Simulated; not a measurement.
BaSi6: the relaxed cell by functional

The starting cell is an entry of the Crystallography Open Database, a measured cell (2009, 293 K):

```
Ba Si
1.0
     2.23945   -5.18395    0.00000
     2.23945    5.18395    0.00000
     0.00000    0.00000   11.96340
Ba Si
2 12
Direct
  0.72551 0.27449 0.25000
  0.27449 0.72551 0.75000
  0.75304 0.24696 0.53739
  0.24696 0.75304 0.03739
  0.24696 0.75304 0.46261
  0.75304 0.24696 0.96261
  0.44104 0.55896 0.35318
  0.55896 0.44104 0.85318
  0.55896 0.44104 0.64682
  0.44104 0.55896 0.14682
  0.97646 0.02354 0.59819
  0.02354 0.97646 0.09819
  0.02354 0.97646 0.40181
  0.97646 0.02354 0.90181
```

Atoms and cell were relaxed at zero pressure with plane-wave PAW DFT (one set of PAW datasets, made under PBE, for all functionals; 420 eV, r2SCAN 500 eV; 6×6×3 Γ-centred mesh, fermi-dirac occupations of width 0.100 eV; no spin polarisation, no spin-orbit coupling, no dispersion correction), keeping the symmetry (Cmcm, No. 63).

Which functional gives the smallest cell, and how wide is the spread?

The relaxed conventional cells:

```json
{"functional": "LDA", "a (Å)": "4.400", "b (Å)": "10.317", "c (Å)": "11.799", "volume (Å³/atom)": "19.13", "formation energy (eV/atom)": "-0.184"}
{"functional": "PBEsol", "a (Å)": "4.433", "b (Å)": "10.366", "c (Å)": "11.866", "volume (Å³/atom)": "19.48", "formation energy (eV/atom)": "-0.178"}
{"functional": "PBE", "a (Å)": "4.472", "b (Å)": "10.473", "c (Å)": "12.035", "volume (Å³/atom)": "20.13", "formation energy (eV/atom)": "-0.105"}
{"functional": "r2SCAN", "a (Å)": "4.447", "b (Å)": "10.473", "c (Å)": "12.062", "volume (Å³/atom)": "20.06", "formation energy (eV/atom)": "-0.096"}
{"functional": "the entry", "a (Å)": "4.479", "b (Å)": "10.368", "c (Å)": "11.963", "volume (Å³/atom)": "19.84", "formation energy (eV/atom)": "–"}
```

LDA gives the smallest volume and PBE the largest, 5.2 % more, the usual order, since LDA overbinds and PBE's gradient terms loosen the lattice. Against the entry's volume: LDA -3.6 %, PBEsol -1.8 %, PBE +1.5 %, r2SCAN +1.1 %; r2SCAN and PBE come about as near. The formation energies span 0.09 eV an atom, lowest under LDA.

Caveats: each relaxation keeps the start's symmetry, so a distorted cell may lie lower; computed cells are at 0 K with fixed nuclei, while the entry holds thermal expansion, often some tenths of a per cent in volume and more in soft crystals; formation energies are at zero smearing against the elements' usual phases under the same functional, gases as free molecules, uncorrected.

Time and hardware: 5 timed runs behind this (inputs of 14 atoms) took 28 to 75 s of wall time each (median 33 s), on 4 threads of Intel Xeon Platinum 8488C (Sapphire Rapids). Launch command: `dft run input.yaml --threads 4 --pin off --max-ram 10240MiB --backend cpu --events-out ev --progress --plain --runs-dir out`. The hosts were shared, and the program was a development build.
